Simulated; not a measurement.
**Cd: stiffness from a series of strains**

```
CELL_PARAMETERS angstrom
2.97887 0.00000 0.00000
-1.48944 2.57978 0.00000
0.00000 0.00000 5.61765
ATOMIC_POSITIONS crystal
Cd 0.33333 0.66667 0.25000
Cd 0.66667 0.33333 0.75000
```

Atom numbers follow the list: Cd1, Cd2.

The cell is COD entry 9008490, as deposited and not checked against the literature; nothing was relaxed.

Computed with DFT, PBE, all-electron LAPW, scalar-relativistic.

Settings: a Γ-centred 14×14×7 k mesh, Fermi–Dirac smearing of 0.05 eV, basis error target 0.25 meV/atom, no spin polarisation.

The strain is applied along the Cartesian axes of the cell as listed (the other components stay zero). Fractional coordinates are held (clamped ions).

σ is the change of stress from the unstrained cell, whose pressure is 3.00 GPa (positive in compression); in σ tension is positive, so slopes are stress–strain coefficients at that pressure. In a metal the k mesh adds noise.

Only quantities that a quadratic follows smoothly over the whole series are listed; rougher ones are left out.

```
    εzz  σzz (GPa)  σxx (GPa)
-0.0300      -1.64      -1.40
-0.0100      -0.55      -0.42
 0.0000       0.00       0.00
 0.0100       0.54       0.37
 0.0200       1.01       0.74
 0.0300       1.35       1.13
```

**Question.** Fit the series and read off the stiffness at zero strain.

**Answer.** Least-squares fits y = p0 + p1 x + p2 x² to the rows give σzz (GPa): p1 = 50.8, p2 = -170; σxx (GPa): p1 = 41.7, p2 = -140. So C33 = 51 GPa and C13 = 42 GPa, for these axes.

**Question.** One run, at εzz = -0.0200, is withheld. Predict its row.

**Answer.** The fits give -1.07, -0.90; the run gave -1.10, -0.89.

Run times: 7 timed runs behind this (inputs of 2 atoms) took 19 to 30 s of wall time each (median 20 s), on one thread of Arm Neoverse V2 or Intel Xeon Platinum 8488C (Sapphire Rapids). Launch command: `dft run input.yaml --threads 1 --pin off --max-ram 3072MiB --backend cpu --events-out ev --progress --plain --runs-dir out`. The hosts were shared, and the program was a development build.
